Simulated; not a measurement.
Crystal: InAg3.

```
In Ag
1.0
     1.55190   -2.59615    0.00000
     1.55190    2.59615    0.00000
     0.00000    0.00000    9.85995
In Ag
1 3
Direct
  0.00000 0.00000 0.00000
  0.50000 0.50000 0.25713
  0.00000 0.00000 0.50000
  0.50000 0.50000 0.74287
```

The cell comes from a database or a generator and needn't be the stable form of this composition.

Base run:

* Program: an electronic-structure code
* Functional: r2SCAN
* Potentials or basis: all-electron LAPW, scalar-relativistic
* Cutoff: 229 eV
* Density cutoff: 917 eV
* Basis error allowed: 0.002 eV/atom
* k mesh: 10 × 10 × 3
* Occupations: fermi-dirac, width 0.05 eV
* Spin: no spin polarisation

Its results: pressure -2.9 GPa; largest force 0.095 eV/Å.

Question: The run is repeated on the same cell with these changes: functional from r2SCAN to PBEsol. What comes out?

Answer: Pressure -5.7 GPa; largest force 0.100 eV/Å.

Not every run made on this cell is shown here.

Wall-clock times with 4 atoms in the input: PBEsol band structure, 56 s; r2SCAN band structure, 61 s. They ran on 2 threads of AMD EPYC 7R43 (Zen 3). Each time covers all that its run computed. The hosts were shared, so the times are rough. The program was a development build.
